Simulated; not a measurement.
Layered crystal of Ta₂CS₂, relaxed:

Space group R-3m:H (No. 166). a = 3.258 Å, b = 3.258 Å, c = 25.128 Å, α = 90.00°, β = 90.00°, γ = 120.00°
```
atom site symmetry x y z
  Ta    6c        3m  0.6667  0.3333  0.9529
   C    3a       -3m  0.0000  0.0000  0.0000
   S    6c        3m  0.0000  0.0000  0.7782
```

Method: DFT PBE+D3(BJ), scalar-relativistic, plane waves, PAW. Plane waves to 420 eV, a k mesh through Γ of 12×12×12 on the computed 5-atom cell and Gaussian smearing (0.10 eV); no spin polarisation.

Q: What does it cost to take out one layer and relax it free-standing?

A: 39.8 meV/Å² (73 meV/atom). The layer's area changes by 0.0 %. The layer is isolated along c and computed on a 12×12×1 mesh.

Gaps are read on the k meshes alone.

Spin-orbit coupling is left out, which matters for the bands of heavy elements.

Timing: of two of the runs behind this (PBE+D3(BJ) cell relaxation; inputs of 5 atoms), the shorter needed 79 s of wall time and the longer 3.9 min, on one thread (processor not recorded). The program was a development build.
